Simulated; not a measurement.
O: frozen-core PAW against all-electron methods

```
O
1.0
     2.87964   -1.67888    0.00000
     2.87964    1.67888    0.00000
    -2.41820    0.00000    3.68316
O
2
Direct
  0.02545 0.02545 0.15557
  0.97455 0.97455 0.84443
```

Atom numbers follow the list: O1, O2.

The cell is the one relaxed in the Materials Project (mp-611836), not relaxed further here; entries there can be hypothetical. The listed cell was then made from it by scaling, straining or moving an atom.

Other magnetic orders may lie lower; this is the state that the run reached.

Methods: DFT, r2SCAN, PAW with the program's default frozen-core files, scalar-relativistic; DFT, r2SCAN, all-electron LAPW, scalar-relativistic.

For PAW: a Γ-centred 9×9×7 k mesh, Fermi–Dirac smearing of 0.03 eV, cutoff 500 eV, spin-polarised from start moments O1 1, O2 1 μB; the PAW files were made with PBE, and the program remakes their frozen cores for this functional. LAPW targets a basis error of 0.25 meV/atom. The runs share mesh, smearing and spin set-up. Plane-wave (PAW) pressures include the program's estimate of the Pulay term.

Stress and pressure are positive in compression.

The change that made this cell: volume scaled by 1.03.

| quantity | PAW | LAPW |
| --- | --- | --- |
| pressure (GPa) | -3.46 | -3.51 |
| stress xx (GPa) | -1.34 | -1.36 |
| stress yy (GPa) | 0.24 | 0.25 |
| stress zz (GPa) | -9.28 | -9.42 |
| stress xz (GPa) | 3.87 | 3.92 |
| force on O1, z (eV/Å) | -1.848 | -1.874 |
| band gap (eV) | 2.410 | 2.447 |
| moment of the cell (μB) | 2.000 | 2.000 |

PAW's pressure differs from the LAPW value by +0.05 GPa.

Cost: of two timed runs behind this (inputs of 2 atoms), the shorter took 21 s of wall time and the longer 4.1 min, on one thread (processor not recorded). The program was a development build.
